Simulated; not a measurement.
## What DFT gives for CsBrF6

```
CELL_PARAMETERS angstrom
5.31160 0.00000 0.00000
-0.60138 5.27744 0.00000
-0.60138 -0.67380 5.23425
ATOMIC_POSITIONS crystal
F 0.07780 0.80890 0.70420
F 0.70420 0.07780 0.80890
F 0.80890 0.70420 0.07780
F 0.92220 0.19110 0.29580
F 0.29580 0.92220 0.19110
F 0.19110 0.29580 0.92220
Cs 0.50000 0.50000 0.50000
Br 0.00000 0.00000 0.00000
```

The numbers come from plane-wave PAW DFT: PBE, no spin polarisation, 420 eV, 5×5×5 Γ-centred k points, fermi-dirac occupations (width 0.1 eV). Nothing was relaxed.

Electronic structure: The gap on the k mesh is 4.13 eV; the mesh may miss the band edges, so the true gap of this level can be smaller.
Forces: The largest is on F2 (and as large on other atoms): 0.28 eV/Å, components (-0.22, 0.07, -0.16). It makes 178° with the line to a nearest neighbour, Br8 at 1.88 Å, pointing away from it.
Band edges: Within 0.7 eV of the edges, the states project mainly on F p (79 %) and Br s (19 %) below the gap and on Br p (51 %) and F p (43 %) above it.
Stress: The pressure is 2.2 GPa (compression positive), so with the atoms held at these fractions the cell would first expand.

Origin: a database entry at a rescaled volume. Caveats: an odd or shifted mesh can miss the band edges, so this level's true gap may be smaller.

Run time: the run behind this (8 atoms in its input) took 62 s of wall time on one thread (processor not recorded). The program was a development build.
